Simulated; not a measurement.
LiO (P4/mmm), the program, DFT, PBE, all-electron LAPW, Dirac equation with spin-orbit coupling.

Command: `dft run input.yaml --threads 3 --pin off --max-ram 6144MiB --backend cpu --events-out ev --progress --plain --runs-dir out`

```yaml
crystal:
  lattice:
    - [2.5638893866, 0.0, 0.0]
    - [0.0, 2.5638893866, 0.0]
    - [0.0, 0.0, 2.48735858]
  atoms:
    - { symbol: Li, position: [0.5, 0.5, 0.5] }
    - { symbol: O, position: [0.0, 0.0, 0.0], spin: 0.9, spin_axis: [1.0, 0.0, 0.0] }
magnetization:
  noncollinear: true
  spin_orbit: true
kpoints:
  mp_grid: { grid: [8, 8, 9] }
scf:
  occupations: { method: fermi_dirac, width: 0.1 }
  lower_state_search: "off"
hamiltonian:
  xc: pbe
  pseudopotentials: { kind: all_electron, lapw: { basis_error: 2.5e-05 } }
output:
  eigenvalues: false
checkpoint:
  read: start
  post_process_only: true
```

Question: How does this run end?

Answer: The program refused the input.
```
Error: inconsistent input (checkpoint.post_process_only, output.eigenvalues): nothing to post-process: output.eigenvalues: false turns the band table off, and there is no band path, DOS, optics, wannier, boltztrap, local_orbitals, orbitals, polarization, topological_invariants, transmission, eigenstates, atomic_orbital_hamiltonian, active_space, given_orbital_levels, populations, hubbard (occupation-matrix report), elf, bader, band_densities, pair_interaction, or xc_energy_on_converged_density request; remove output.eigenvalues: false to get the band table, add kpoints.band_path or one of those output requests, or remove checkpoint.post_process_only
```

Time and hardware: the run behind this (2 atoms in its input) lasted 0.04 s of wall time on 3 threads of Arm Neoverse V2. The host was shared, so the time is rough. The program was a development build.
